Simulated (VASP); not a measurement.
Wanted: the native input for a VASP 6.6.1 run.

```
Task                   : relaxation of cell and atoms
Functional             : PBE
Dispersion             : D3(BJ)
Potentials or basis    : VASP PAW PBE potentials, release 64 (Ni, O)
Cutoff                 : 600 eV
k mesh                 : 12 × 12 × 6
Occupations            : gaussian, width 0.02 eV
Spin                   : no spin polarisation
Dipole correction      : no
Further INCAR settings : ALGO = Fast; EDIFF = 1e-06; IBRION = 2; EDIFFG = -0.005; NSW = 100; ISIF = 3
```

The structure of NiO2 lies in POSCAR:

```
NiO2
1.0
    2.4368597288     -1.4064409958      0.0011108151
    2.4368597288      1.4064409958      0.0011108151
   -1.6047038589      0.0000000000      4.4939112975
Ni O
1 2
Direct
    0.0000000000      0.0000000000      0.0000000000
    0.7355924671      0.7355924671      0.2098188886
    0.2644075329      0.2644075329      0.7901811114
```

The input as run:

INCAR

```
SYSTEM = NiO2
PREC = Accurate
ENCUT = 600
EDIFF = 1E-6
ISMEAR = 0
SIGMA = 0.02
LREAL = .FALSE.
LASPH = .TRUE.
NELM = 100
ALGO = Fast
ISIF = 3
LWAVE = .FALSE.
LCHARG = .FALSE.
GGA = PE
IVDW = 12
IBRION = 2
NSW = 100
EDIFFG = -0.005
```

KPOINTS

```
regular mesh
0
G
  12 12 6
  0 0 0
```

Potentials or basis: VASP PAW PBE potentials, release 64 (Ni, O).

Run with:

```sh
$ cat potpaw_PBE.64/Ni/POTCAR potpaw_PBE.64/O/POTCAR > POTCAR
$ mpirun -np 1 vasp_std > vasp.out
```

It gave:

```json
{
 "Relaxed volume": "10.11 Å³/atom",
 "Relaxed cell": "a = 2.816 Å, b = 2.816 Å, c = 4.700 Å, α = 107.26°, β = 107.26°, γ = 60.01°",
 "Space group after relaxing (to 0.05 Å)": "R-3m (No. 166)",
 "Energy gained by relaxing": "0.4 meV/atom",
 "Ionic steps": "51",
 "Pressure after relaxing": "0.0 GPa",
 "Band gap on the k mesh": "0.89 eV, indirect (least direct gap 1.08 eV)",
 "Dispersion energy per atom": "-0.160 eV"
}
```

Run time: 17 min on 1 thread of Intel(R) Xeon(R) 6975P-C (Granite Rapids), with other jobs on the host, peak memory 0.31 GiB.
